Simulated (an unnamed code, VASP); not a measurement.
Two plane-wave programs on Au

```
Au
1.0
     0.00000    2.03839    2.03839
     2.03839    0.00000    2.03839
     2.03839    2.03839    0.00000
Au
1
Direct
  0.00000 0.00000 0.00000
```

Alike in both runs: functional revPBE; dispersion D3(BJ); k mesh 13 × 13 × 13; no spin polarisation.

The unnamed code relaxed the structure, and its values are those at the end. VASP's run is a single point on that final structure, the one shown.

```csv
,VASP,unnamed code
version,VASP 6.6.1,unnamed code
potentials or method,"VASP PAW PBE potentials, release 64 (Au)","plane waves, PAW"
plane-wave cutoff (eV),520,550
occupations,"fermi-dirac, width 0.1 eV",fermi-dirac
valence electrons in the cell,11,19
```

The unnamed code gave:

| Item | Value |
| --- | --- |
| pressure (GPa) | 0.0 |
| dispersion energy (meV/atom) | -1269.8 |

Q: What did VASP give for the same quantities?

A: Pressure (GPa): -0.3; dispersion energy (meV/atom): -1269.6.

The two sets of potentials don't hold the same shells in valence.

Caveats: the PAW data sets were made with another functional, which shifts forces and pressure a little (VASP); pairwise dispersion overbinds metals, which lowers pressure and volume. The runs have no spin-orbit coupling, so splittings on Au are missing.
